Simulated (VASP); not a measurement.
Here is a VASP 6.6.1 calculation.

INCAR

```
SYSTEM = B2Ru
PREC = Accurate
ENCUT = 520
EDIFF = 1E-8
ISMEAR = -1
SIGMA = 0.05
LREAL = .False.
LASPH = .True.
NELM = 100
ALGO = Fast
ISIF = 2
LWAVE = .False.
LCHARG = .False.
GGA = PE
LEFG = .True.
NBANDS = 29
```

Contents of KPOINTS:

```
Automatic mesh
0
Gamma
  11 7 8
  0 0 0
```

The input POSCAR:

```
B2Ru
1.0
    2.8650000000      0.0000000000      0.0000000000
    0.0000000000      4.6450000000      0.0000000000
    0.0000000000      0.0000000000      4.0450000000
B Ru
4 2
Direct
    0.0000000000      0.8090000000      0.3610000000
    0.0000000000      0.1910000000      0.3610000000
    0.5000000000      0.3090000000      0.6390000000
    0.5000000000      0.6910000000      0.6390000000
    0.0000000000      0.0000000000      0.8492000000
    0.5000000000      0.5000000000      0.1508000000
```

Potentials or basis: VASP PAW PBE potentials, release 64 (B, Ru_pv).

Command:

```console
$ cat potpaw_PBE.64/B/POTCAR potpaw_PBE.64/Ru_pv/POTCAR > POTCAR
$ mpirun -np 1 vasp_std > vasp.out
```

Task: What does it give for the pressure?

Result: 1.9 GPa.

Task: What does it give for the largest force?

Result: 0.432 eV/Å.

Task: Estimate the band gap on the k mesh.

Result: None (metal or under the smearing width).

Stress tensor (GPa, compression positive):
```
-0.19  0.00  0.00
 0.00  3.35  0.00
 0.00  0.00  2.57
```

Time and hardware: the VASP run behind this (6 atoms in its input) needed 88 s (wall time) on one MPI rank of Intel Xeon 6975P-C (Granite Rapids). The host was shared with other jobs, which can slow a run.
